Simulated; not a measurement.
**VH: strain energy, fitted**

VH, Fm-3m, a = 3.944 Å. The structure is a Materials Project entry; whether it is the stable form wasn't checked. The program: PBE, PAW, 420 eV, Γ-centred 16×16×10 mesh on 4 atoms, Gaussian smearing 0.10 eV; no spin polarisation. Series: equal strain along all axes, cell held, atoms fixed by symmetry; x is the strain in per cent. y is the free energy over the unstrained cell, V0 = 7.666 Å³/atom.

```tsv
x (%)	y (meV/atom)
-6.0	185.50
-4.0	77.89
-2.0	?
0.0	0.00
2.0	15.81
4.0	60.28
6.0	128.43
```

**Question.** Fit y = c2 x² + c3 x³ to the other rows, turn c2 into a modulus, and predict the missing energy.

**Answer.** Least squares on the rows shown. y = 4.3525 x² − 0.13259 x³. In eV per unit strain² c2 is 43.52; the stiffness is B for this strain (E = 9/2 B V0 ε², shape held): 2 × 43.52 × 160.2 / (9 × 7.666) = 202 GPa. The unstrained cell keeps some stress along the strain, worth a slope of -0.18 meV/atom per %, which the form leaves out. At x = -2.0 the fit asked for gives 18.47 meV/atom. The run gave 18.54 meV/atom, so the fit is 0.07 meV/atom too low, within the rms miss on the fitted rows (0.51 meV/atom).

Run times: 7 of the runs behind this (PBE single point; inputs of 4 atoms) took 4.1 to 7.5 s of wall time each (median 6.6 s), on one thread (processor not recorded). The program was a development build.
